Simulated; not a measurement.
Write the native input for the program that does the following.

| Quantity | Value |
| --- | --- |
| Task | band structure |
| Functional | PBEsol |
| Potentials or basis | built-in PAW |
| Cutoff | 420 eV (not typed: the program's choice for these potentials) |
| k mesh | 9 × 9 × 5 |
| Occupations | fermi-dirac, width 0.05 eV |
| Spin | no spin polarisation |
| Hubbard terms | Cu d U = 4.5 eV |
| Path | [["G", "X", "S", "R", "A", "Z", "G", "Y", "X1", "A1", "T", "Y"], ["Z", "T"]] |
| Points for each segment of the path | 14 |
| Hubbard projectors | ortho-atomic (the default) |
| Double counting | fll (the default) |

The system is CuO.

```
CELL_PARAMETERS angstrom
1.99097 -2.15355 0.00000
1.99097 2.15355 0.00000
0.00000 0.00000 5.15593
ATOMIC_POSITIONS crystal
Cu 0.50000 0.00000 0.00000
Cu 0.00000 0.50000 0.50000
O 0.50000 0.50000 0.25000
O 0.50000 0.50000 0.75000
```

Measurements of this composition are mostly on another form, of space group No. 15.

One way to write it, as run:

input.yaml

```yaml
crystal:
  lattice:
    - [1.990968, -2.15355, 0.0]
    - [1.990968, 2.15355, 0.0]
    - [0.0, 0.0, 5.155928]
  atoms:
    - { symbol: Cu, position: [0.5, 0.0, 0.0] }
    - { symbol: Cu, position: [0.0, 0.5, 0.5] }
    - { symbol: O, position: [0.5, 0.5, 0.25] }
    - { symbol: O, position: [0.5, 0.5, 0.75] }
hamiltonian:
  xc: pbesol
  pseudopotentials: { kind: paw }
  hubbard: { sites: [{ species: Cu, l: d, u_eff: 4.5 }] }
kpoints:
  mp_grid: { grid: [9, 9, 5] }
  band_path:
    path:
      - [[0.0, 0.0, 0.0], [0.463677429, 0.463677429, 0.0], [0.0, 0.5, 0.0], [0.0, 0.5, 0.5], [0.463677429, 0.463677429, 0.5], [0.0, 0.0, 0.5], [0.0, 0.0, 0.0], [-0.5, 0.5, 0.0], [-0.463677429, 0.536322571, 0.0], [-0.463677429, 0.536322571, 0.5], [-0.5, 0.5, 0.5], [-0.5, 0.5, 0.0]]
      - [[0.0, 0.0, 0.5], [-0.5, 0.5, 0.5]]
    npoints: 14
scf:
  occupations: { method: fermi_dirac, width: 0.05 }
  n_extra_bands: 10
output:
  forces: true
  stress: true
  eigenvalues: true
  fatbands: false
  write_density: true
  write_potential: true
  elf: true
  volumetric_format: npy
```

Potentials or basis: built-in PAW.

Command:

```sh
$ dft run input.yaml --threads 2 --pin off --max-ram 5632MiB --backend cpu --events-out ev --progress --plain --runs-dir out
```

Results of the run:

| Item | Value |
| --- | --- |
| Pressure | -3.7 GPa |
| Band gap on the k mesh | none (metal or under the smearing width) |

Caveat: the pressure holds a Pulay correction of +0.7 GPa for the finite cutoff; the run has no spin polarisation; U without spin polarisation on a metal has little footing; the PAW data sets come from PBE, with cores solved anew for the run's functional, which leaves a small shift of forces and pressure.

Run time: 8.3 s on 2 threads of Arm Neoverse V1, on a shared host, peak memory 0.5 GiB.
